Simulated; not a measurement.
## Structures of AlGaN2: which is lowest?

Plane-wave DFT with scalar-relativistic PAW potentials, cutoff 420 eV, Γ-centred meshes chosen by cell and gap, Gaussian smearing with energies taken to zero width. Every cell was relaxed (cell and atoms) in a run of its own, within the symmetry of its start. Functional: PBEsol.

Relaxed structures (starts from databases or built by putting these elements on another compound's sites):
A. P-4m2, 4 atoms in the computed cell, a = 3.143 Å, c = 4.423 Å; sites (symmetry × multiplicity) Al -4m2 × 1, Ga -4m2 × 1, N 2mm. × 2; start: database
B. P3m1, 4 atoms in the computed cell, a = 3.147 Å, c = 5.096 Å; sites (symmetry × multiplicity) Al 3m. × 1, Ga 3m. × 1, N 3m. × 1 + 3m. × 1; start: database

Question: Rank them by energy. Could pressure change the order?

Answer:
| structure | group | E − E(lowest) (meV/atom) | V (Å³/atom) | gap on mesh (eV) |
| --- | --- | --- | --- | --- |
| B | P3m1 | 0.0 | 10.93 | 2.82 |
| A | P-4m2 | 7.8 | 10.92 | 2.78 |

B is lowest, 8 meV/atom under A. The two lowest differ in volume by under 3 %, too little for a first-order estimate of what pressure does to that pair (other pairs aren't weighed here); with rigid cells even 3 % in favour of the higher one would need about 4 GPa. Other structures may lie lower than all of these, and vibrations aren't counted.

Of two timed runs behind this (PBEsol cell relaxation; inputs of 4 atoms), the shorter needed 18 s of wall time and the longer 37 s, on one thread of Arm Neoverse V2 or Intel Xeon Platinum 8488C (Sapphire Rapids). Launch command of the longer: `dft run input.yaml --threads 1 --pin off --max-ram 2560MiB --backend cpu --events-out ev --progress --plain --runs-dir out`. The hosts were shared with other jobs. The program was a development build.
